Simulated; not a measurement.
Does relaxation matter for the field gradients of SO3 with phosphorus replacing S?

Start: a supercell of SO3 (space group P2_1/c) built from an entry of the Crystallography Open Database (COD), with all atoms left at the host's positions.

```
P S O
1.0
    12.40000    0.00000    0.00000
     0.00000    8.12000    0.00000
    -3.15824    0.00000    8.75795
P S O
1 15 48
Direct
  0.08550 0.01250 0.29400
  0.08550 0.51250 0.29400
  0.58550 0.01250 0.29400
  0.58550 0.51250 0.29400
  0.41450 0.26250 0.20600
  0.41450 0.76250 0.20600
  0.91450 0.26250 0.20600
  0.91450 0.76250 0.20600
  0.41450 0.48750 0.70600
  0.41450 0.98750 0.70600
  0.91450 0.48750 0.70600
  0.91450 0.98750 0.70600
  0.08550 0.23750 0.79400
  0.08550 0.73750 0.79400
  0.58550 0.23750 0.79400
  0.58550 0.73750 0.79400
  0.00050 0.13750 0.16900
  0.00050 0.63750 0.16900
  0.50050 0.13750 0.16900
  0.50050 0.63750 0.16900
  0.49950 0.38750 0.33100
  0.49950 0.88750 0.33100
  0.99950 0.38750 0.33100
  0.99950 0.88750 0.33100
  0.49950 0.36250 0.83100
  0.49950 0.86250 0.83100
  0.99950 0.36250 0.83100
  0.99950 0.86250 0.83100
  0.00050 0.11250 0.66900
  0.00050 0.61250 0.66900
  0.50050 0.11250 0.66900
  0.50050 0.61250 0.66900
  0.13500 0.10000 0.43100
  0.13500 0.60000 0.43100
  0.63500 0.10000 0.43100
  0.63500 0.60000 0.43100
  0.36500 0.35000 0.06900
  0.36500 0.85000 0.06900
  0.86500 0.35000 0.06900
  0.86500 0.85000 0.06900
  0.36500 0.40000 0.56900
  0.36500 0.90000 0.56900
  0.86500 0.40000 0.56900
  0.86500 0.90000 0.56900
  0.13500 0.15000 0.93100
  0.13500 0.65000 0.93100
  0.63500 0.15000 0.93100
  0.63500 0.65000 0.93100
  0.14050 0.42500 0.20700
  0.14050 0.92500 0.20700
  0.64050 0.42500 0.20700
  0.64050 0.92500 0.20700
  0.35950 0.17500 0.29300
  0.35950 0.67500 0.29300
  0.85950 0.17500 0.29300
  0.85950 0.67500 0.29300
  0.35950 0.07500 0.79300
  0.35950 0.57500 0.79300
  0.85950 0.07500 0.79300
  0.85950 0.57500 0.79300
  0.14050 0.32500 0.70700
  0.14050 0.82500 0.70700
  0.64050 0.32500 0.70700
  0.64050 0.82500 0.70700
```

Sites (sets of like atoms) are named by element and the number of their first atom in this list.

Method: Kohn–Sham DFT, PBE, plane waves and PAW, scalar-relativistic, 420 eV cutoff, Γ-centred 2×3×2 k-points, Fermi–Dirac smearing 0.01 eV, cell charge -1.

The largest force at the start is 5.5 eV/Å. Relaxing the ions at fixed cell moves them by 0.176 Å at most (atom 33, O) and 0.090 Å rms.

| site | atom | moved (Å) | first shell before | first shell after | V_zz before (10²¹ V/m²) | η before |
| --- | --- | --- | --- | --- | --- | --- |
| P | 1 | 0.154 | 4 O at 1.41–1.63 Å | 4 O at 1.47–1.73 Å | -13.18 | 0.36 |
| S2 | 2 | 0.026 | 4 O at 1.41–1.63 Å | 4 O at 1.43–1.62 Å | -9.96 | 0.45 |
| S6 | 6 | 0.083 | 4 O at 1.41–1.63 Å | 4 O at 1.42–1.67 Å | -10.58 | 0.43 |
| S8 | 8 | 0.112 | 4 O at 1.41–1.63 Å | 4 O at 1.43–1.68 Å | -9.20 | 0.57 |
| O18 | 18 | 0.021 | 2 S at 1.59–1.63 Å, angle 124° | 2 S at 1.62–1.68 Å, angle 123° | 16.87 | 0.61 |
| O24 | 24 | 0.032 | 1 P at 1.59 Å, 1 S at 1.63 Å, angle 124° | 1 S at 1.56 Å, 1 P at 1.73 Å, angle 127° | 16.05 | 0.38 |
| O33 | 33 | 0.176 | 1 P at 1.41 Å | 1 P at 1.47 Å | 4.34 | 0.11 |
| O50 | 50 | 0.176 | 1 P at 1.41 Å | 1 P at 1.47 Å | 4.75 | 0.23 |
| O55 | 55 | 0.106 | 1 S at 1.41 Å | 1 S at 1.43 Å | 11.45 | 0.16 |
| O56 | 56 | 0.127 | 1 S at 1.41 Å | 1 S at 1.43 Å | 11.41 | 0.05 |

**Question.** What are V_zz and η after the relaxation?

**Answer.** 

| site | atom | V_zz after | η after | change of V_zz |
| --- | --- | --- | --- | --- |
| P | 1 | -12.67 | 0.27 | +0.51 |
| S2 | 2 | -8.48 | 0.46 | +1.48 |
| S6 | 6 | -9.85 | 0.38 | +0.73 |
| S8 | 8 | -8.01 | 0.71 | +1.19 |
| O18 | 18 | 16.81 | 0.75 | -0.06 |
| O24 | 24 | 15.91 | 0.43 | -0.14 |
| O33 | 33 | 7.76 | 0.18 | +3.42 |
| O50 | 50 | 7.76 | 0.16 | +3.01 |
| O55 | 55 | 12.02 | 0.20 | +0.57 |
| O56 | 56 | 12.13 | 0.17 | +0.72 |

The largest change of V_zz is on O33, from 4.34 to 7.76. In per cent, |V_zz| changes by -4 on P, -15 to -7 on S, -1 to +79 on O (all sites that start above 0.5). The table leaves out 54 of the 64 sites, with |V_zz| up to 17.15; their tensors move by 3.22 at most along any direction. The statements above cover all sites. The host's own positions weren't relaxed first, so part of the change far from the defect can be the host's relaxation.

The defect repeats with the cell of 64 atoms, so it feels its images: sites between two images don't show the values beside a lone defect, and zeros or small values of η there can come from the images' arrangement. O and S carry a gradient in the pure host already, so the values there aren't the defect's effect alone. A uniform background compensates the cell's charge.
Before: Forces reach 1.1 eV/Å even beyond 5.5 Å from the defect, so the host's positions may themselves be off equilibrium. The cell keeps the host's lattice, where the PBE pressure is 8 GPa (in a charged cell this depends on the convention for the mean potential). The neighbours have not yet relaxed around the defect (largest force 5.5 eV/Å), so the values at and beside it are those of a strained start, not of the defect in a real crystal.

Timing: of two timed runs behind this (inputs of 64 atoms), the shorter took 84 s of wall time and the longer 7.3 min, on 4 threads of Intel Xeon Platinum 8259CL (Skylake/Cascade Lake). Launch command: `dft run input.yaml --threads 4 --pin off --max-ram 8192MiB --backend cpu --events-out ev --progress --plain --runs-dir out`. The machines were shared, so the times are rough. The program was a development build.
